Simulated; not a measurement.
**HgF2: under pressure**

The task here is to estimate one member of a computed series from the others.

Program: an electronic-structure code. Level of theory: DFT PBEsol, scalar-relativistic, plane waves, PAW. These are calculated values, not measurements.

## The structure to begin with

Symmetry: Fm-3m, No. 225, cubic system. The conventional cell has a = 5.556 Å, b = 5.556 Å, c = 5.556 Å, α = 90.00°, β = 90.00°, γ = 90.00°. Around Hg (site symmetry m-3m) lie 8 F at 2.41 Å. Around F (site symmetry -43m) lie 4 Hg at 2.41 Å.

Structure file:

```
Hg F
1.0
     0.00000    2.77818    2.77818
     2.77818    0.00000    2.77818
     2.77818    2.77818    0.00000
Hg F
1 2
Direct
  0.00000 0.00000 0.00000
  0.75000 0.75000 0.75000
  0.25000 0.25000 0.25000
```

Source of the structure: the Materials Project (structure only).

The first run:

(A quick probe on a coarse mesh, which set the mesh and smearing, is not shown.)

input.yaml

```yaml
crystal:
  lattice:
    - [0.0, 2.778180922, 2.778180922]
    - [2.778180922, 0.0, 2.778180922]
    - [2.778180922, 2.778180922, 0.0]
  atoms:
    - { symbol: Hg, position: [0.0, 0.0, 0.0] }
    - { symbol: F, position: [0.75, 0.75, 0.75] }
    - { symbol: F, position: [0.25, 0.25, 0.25] }
basis:
  ecutwfc: 420
kpoints:
  mp_grid: { grid: [8, 8, 8] }
hamiltonian:
  xc: pbesol
scf:
  occupations: { method: gaussian, width: 0.02 }
output:
  forces: true
  stress: true
  eigenvalues: true
relax:
  adjacent_minimum: "off"
  f_tol: 0.005
  max_steps: 80
  cell: { stress_tol: 0.05 }
```

Steps of the session up to this table: Full relaxation; Band edges over the zone; Relaxing at -2 GPa; Seeking the band edges at -2 GPa; 2 GPa; The gap over the whole zone at 2 GPa; Target pressure 5 GPa; Seeking the band edges at 5 GPa; 10 GPa; Band edges over the zone at 10 GPa; Target pressure 20 GPa; Band edges over the zone at 20 GPa; 40 GPa; Band edges over the zone at 40 GPa.

One table of the session follows, with a row left open; its other results are not shown here.

Lengths are those of the vectors of the cell that was run:

```
P (GPa)  V (Å³/atom)  a (Å)  b (Å)  c (Å)  ΔH (eV/atom)
     -2        14.46  3.944  3.944  3.944        -0.179
      0        14.16  3.917  3.917  3.917         0.000
      2        13.89  3.892  3.892  3.892         0.175
      5        13.55  3.860  3.860  3.860         0.432
     10        13.06  3.813  3.813  3.813         0.847
     20            ?      ?      ?      ?             ?
     40        11.31  3.634  3.634  3.634         3.108
```

Estimate the missing values for P (GPa) = 20.

Worked estimate for «V (Å³/atom)». A straight line through the neighbours (10, 13.06) and (40, 11.31) gives 13.06 + (11.31 − 13.06) × (20 − 10) / (40 − 10) = 12.48; a parabola fitted to 3 rows on both sides gives 12.25.

As computed: V (Å³/atom): 12.32; a (Å): 3.739; b (Å): 3.739; c (Å): 3.739; ΔH (eV/atom): 1.638. In «V (Å³/atom)» the line misses by +0.16 and the parabola by -0.07.

ΔH is E + PV over the energy at zero pressure; a, b and c are the vectors of the computed cell.

Run times: 15 timed runs behind this (inputs of 3 atoms) took 1.9 to 16 s of wall time each (median 5.1 s), on one thread (processor not recorded). For example: PBEsol single point, 1.9 s; PBEsol cell relaxation, 16 s. Each time covers all that its run computed. The program was a development build.
